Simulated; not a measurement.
## Does this entry for H2WO4 lie near equilibrium?

The cell is a computed structure from the Materials Project (it need not be an observed phase), taken as it stands.

```cif
data_H2WO4
_symmetry_space_group_name_H-M 'Pnma'
_symmetry_Int_Tables_number 62
_cell_length_a 10.9769
_cell_length_b 5.4555
_cell_length_c 5.2464
_cell_angle_alpha 90.000
_cell_angle_beta 90.000
_cell_angle_gamma 90.000
loop_
_atom_site_label
_atom_site_type_symbol
_atom_site_symmetry_multiplicity
_atom_site_Wyckoff_symbol
_atom_site_fract_x
_atom_site_fract_y
_atom_site_fract_z
H1 H 4 c 0.4908 0.7500 0.0804
H5 H 4 c 0.5242 0.2500 0.2277
W W 4 c 0.2247 0.7500 0.0125
O13 O 4 c 0.5668 0.7500 0.4197
O16 O 4 c 0.4330 0.7500 0.9366
O17 O 8 d 0.7254 0.9997 0.7475
```

One atom of each set is listed.

Level of theory: DFT, PBE, plane waves and PAW, scalar-relativistic, 420 eV cutoff, Γ-centred 2×4×4 k-points, Fermi–Dirac smearing 0.02 eV.

Question: Do the atoms and the cell lie near the calculated equilibrium?

Answer: Not quite. The largest force is 1.4 eV/Å, on atom 13 (O: 1 W at 1.77 Å; also 2 H at 1.97–2.10 Å), and the pressure is -4.8 GPa. Relaxing the atoms is still advisable, since electric field gradients respond to shifts of a few hundredths of an ångström.

Time and hardware: the run behind this (28 atoms in its input) took 57 s of wall time on one thread of Intel Xeon Platinum 8259CL (Skylake/Cascade Lake). Launch command: `dft run input.yaml --threads 1 --pin off --max-ram 2560MiB --backend cpu --events-out ev --progress --plain --runs-dir out`. The host was shared, and the program was a development build.
